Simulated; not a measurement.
TaSeS: the effect of functional

Crystal: TaSeS.

```
Ta Se S
1.0
     3.43333    0.00000    0.00000
    -1.71666    2.97335    0.00000
     0.00000    0.00000    6.39995
Ta Se S
1 1 1
Cartesian
  0.0000 0.0000 0.0678
  1.7167 0.9911 4.7610
  0.0000 1.9822 1.5712
```

The cell comes from a database or a generator and needn't be the stable form of this composition.

Alike in all runs:

| Property | Result |
| --- | --- |
| Program | unnamed code |
| Task | band structure |
| Potentials or basis | all-electron LAPW, scalar-relativistic |
| Cutoff | 266 eV (chosen from the basis error) |
| Basis error allowed | 0.002 eV/atom |
| k mesh | 9 × 9 × 4 |
| Occupations | fermi-dirac, width 0.05 eV |
| Spin | no spin polarisation |

```csv
functional,pressure (GPa),largest force (eV/Å)
PBEsol,-4.3,0.42
LDA,-6.8,0.62
r2SCAN,?,?
```

**Question.** What does the run with functional r2SCAN give?

**Answer.** Pressure -1.8 GPa; largest force 0.49 eV/Å.

Caveats: this functional lacks dispersion, which binds the layers, so the pressure and a relaxed spacing across them are unreliable (some runs).

Wall time of the runs with 3 atoms in the input: LDA band structure, 29 s; PBEsol band structure, 31 s; r2SCAN band structure, 33 s. They ran on 2 threads of Arm Neoverse V2. This isn't a like-for-like benchmark. The hosts were shared, and the program was a development build.
